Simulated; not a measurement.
A sublattice moved along a line in YN

Method: DFT LDA, scalar-relativistic, plane waves, PAW. The runs took a 420 eV cutoff, a Γ-centred 10×10×10 mesh and Gaussian smearing (0.05 eV). No spin polarisation. Energies are free energies at this smearing, counted from the undisturbed cell; pressure is positive in compression.

The undisturbed cell (as given, not relaxed at this level; it stands at -7.1 GPa; this zinc-blende form isn't the usual structure):

```
CELL_PARAMETERS angstrom
0.00000 2.64799 2.64799
2.64799 0.00000 2.64799
2.64799 2.64799 0.00000
ATOMIC_POSITIONS crystal
Y 0.00000 0.00000 0.00000
N 0.75000 0.75000 0.75000
```

Every N atom is moved by x along the Cartesian unit vector (0.577, -0.577, -0.577); the cell and all other atoms stay fixed.

```tsv
x (Å)	ΔE (meV/cell)
-0.3000	246.3
-0.1500	72.5
0.0000	0.0
0.0750	23.3
0.2250	249.2
```

Question: Predict the pressure (GPa) at each point.

Answer:
| x (Å) | pressure (GPa) |
| --- | --- |
| -0.3000 | -4.0 |
| -0.1500 | -6.2 |
| 0.0000 | -7.1 |
| 0.0750 | -6.8 |
| 0.2250 | -4.1 |

Cost: 5 of the runs behind this (LDA single point; inputs of 2 atoms) needed 2.5 to 4 s of wall time each (median 3.8 s), on one thread (processor not recorded). Launch command: `dft run input.yaml --threads 1 --pin off --max-ram 1228MiB --backend cpu --events-out ev --progress --plain --runs-dir out`. The program was a development build.
